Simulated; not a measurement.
A 4-atom cell of RbLuSe2 from a published structure at its r2SCAN geometry, run at 2 levels of theory. No spin polarisation; the structure comes from an open crystallographic database, the properties from the calculation.

The LDA input:
```yaml
crystal:
  lattice:
    - [2.0707466509, 1.1955461363, 7.9305397194]
    - [-2.0707466509, 1.1955461363, 7.9305397194]
    - [0.0, -2.3910922726, 7.9305397194]
  atoms:
    - { symbol: Rb, position: [0.0, 0.0, 0.0] }
    - { symbol: Lu, position: [0.5, 0.5, 0.5] }
    - { symbol: Se, position: [0.2308868742, 0.2308868742, 0.2308868742] }
    - { symbol: Se, position: [0.7691131258, 0.7691131258, 0.7691131258] }
kpoints:
  mp_grid: { grid: [8, 8, 8] }
  band_path:
    path:
      - [0.0, 0.0, 0.0]
      - [0.5, 0.5, 0.5]
      - [0.8181825205, 0.1818174795, 0.5]
      - [0.5, -0.1818174795, 0.1818174795]
      - [0.5, 0.0, 0.0]
      - [0.3409087397, -0.3409087397, 0.0]
      - [0.6590912603, 0.0, 0.3409087397]
      - [0.5, 0.0, 0.5]
      - [0.0, 0.5, 0.5]
    npoints: 1
hamiltonian:
  xc: lda
scf:
  occupations: { method: fixed }
  n_extra_bands: 5
output:
  forces: true
  stress: true
  eigenvalues: true
  write_density: true
  write_potential: true
  elf: true
  volumetric_format: npy
```

Main results, then, where recorded, the levels near the gap in eV from the Fermi energy (columns number the bands from 0), one row a point of the path (Γ, T, H₂, H₀, L, S₀, S₂, F, F):
```
Crystal: 4 atoms, lattice volume = 117.801 Å³
Symmetry: 12 space group operations
Space group: R-3m (ITA 166)
```
```
Basis set: ecut = 420 eV, 2253 PW (Γ), FFT grids on a1−a2, a2, −a2+a3
k-points: 65 of 512
SCF 1 converged in 9 iterations: F = -28437.064643 eV  dr2 = 8.01e-9
Free energy (F): -28437.064643 eV
Fermi energy:    7.541924 eV
--- Forces (eV/Å), atoms counted from 1 ---
  atom   1  Rb      0.00000      0.00000      0.00000
  atom   2  Lu      0.00000      0.00000      0.00000
  atom   3  Se      0.00000      0.00000    -0.17214
  atom   4  Se      0.00000      0.00000      0.17214
--- Stress (GPa, compression-positive) ---
       -3.202436       0.000000       0.000000
        0.000000      -3.202436       0.000000
        0.000000       0.000000      -3.309131
  P = ⅓ Tr σ = -3.2380 GPa (-32.380 kbar)
```
```tsv
band_30	band_31	band_32	band_33	band_34	band_35
-0.365	0.000	0.000	2.270	2.899	3.090
-1.338	-0.106	-0.106	2.899	3.139	3.139
-1.536	-1.407	-1.394	3.137	3.912	4.158
-1.536	-1.407	-1.394	3.137	3.912	4.158
-1.466	-1.406	-1.029	2.191	3.739	4.308
-1.544	-1.432	-1.373	3.154	4.016	4.075
-1.544	-1.432	-1.373	3.154	4.016	4.075
-1.554	-0.964	-0.920	1.776	3.728	4.676
-1.554	-0.964	-0.920	1.776	3.728	4.676
```

LDA gives an indirect gap of 1.78 eV, from Γ to F; the least direct gap is 2.27 eV at Γ.

r2SCAN. Against the first input these blocks differ (the band path and keys that only write files left aside):
```yaml
hamiltonian:
  xc: r2scan
```

```
Basis set: ecut = 500 eV, 2969 PW (Γ), FFT grids on a1−a3, a2−a3, a3
k-points: 65 of 512
SCF 1 converged in 8 iterations: F = -28985.810955 eV  dr2 = 2.30e-8
Free energy (F): -28985.810955 eV
Fermi energy:    7.546261 eV
--- Forces (eV/Å), atoms counted from 1 ---
  atom   1  Rb      0.00000      0.00000      0.00000
  atom   2  Lu      0.00000      0.00000      0.00000
  atom   3  Se      0.00000      0.00000      0.00018
  atom   4  Se      0.00000      0.00000    -0.00018
--- Stress (GPa, compression-positive) ---
       -0.032695       0.000000       0.000000
        0.000000      -0.032695       0.000000
        0.000000       0.000000       0.014166
  P = ⅓ Tr σ = -0.0171 GPa (-0.171 kbar)
```
```tsv
band_30	band_31	band_32	band_33	band_34	band_35
-0.346	0.000	0.000	3.171	3.639	3.700
-1.176	-0.096	-0.096	3.667	3.750	3.750
-1.537	-1.399	-1.383	3.767	4.560	4.820
-1.537	-1.399	-1.383	3.767	4.560	4.820
-1.455	-1.371	-1.046	2.781	4.387	5.039
-1.545	-1.418	-1.367	3.787	4.671	4.726
-1.545	-1.418	-1.367	3.787	4.671	4.726
-1.546	-0.972	-0.944	2.356	4.554	5.357
-1.546	-0.972	-0.944	2.356	4.554	5.357
```

The r2SCAN gap is indirect, 2.36 eV (Γ to F), below the direct gap of 3.17 eV at Γ. The mean stress is close to zero (-0.02 GPa).

Totals of different functionals can't be compared.

The runs are scalar-relativistic, without spin-orbit coupling.

Cost: 5 timed runs behind this (inputs of 4 atoms) needed 9.8 to 32 s of wall time each (median 16 s), on 2 threads of Intel Xeon Platinum 8488C (Sapphire Rapids). For example: LDA single point, 11 s; r2SCAN single point, 16 s; r2SCAN relaxation, 32 s. Launch command: `dft run input.yaml --threads 2 --pin off --max-ram 2211MiB --backend cpu --events-out ev --progress --plain --runs-dir out`. Each time covers all that its run computed. The hosts were shared, and the program was a development build.
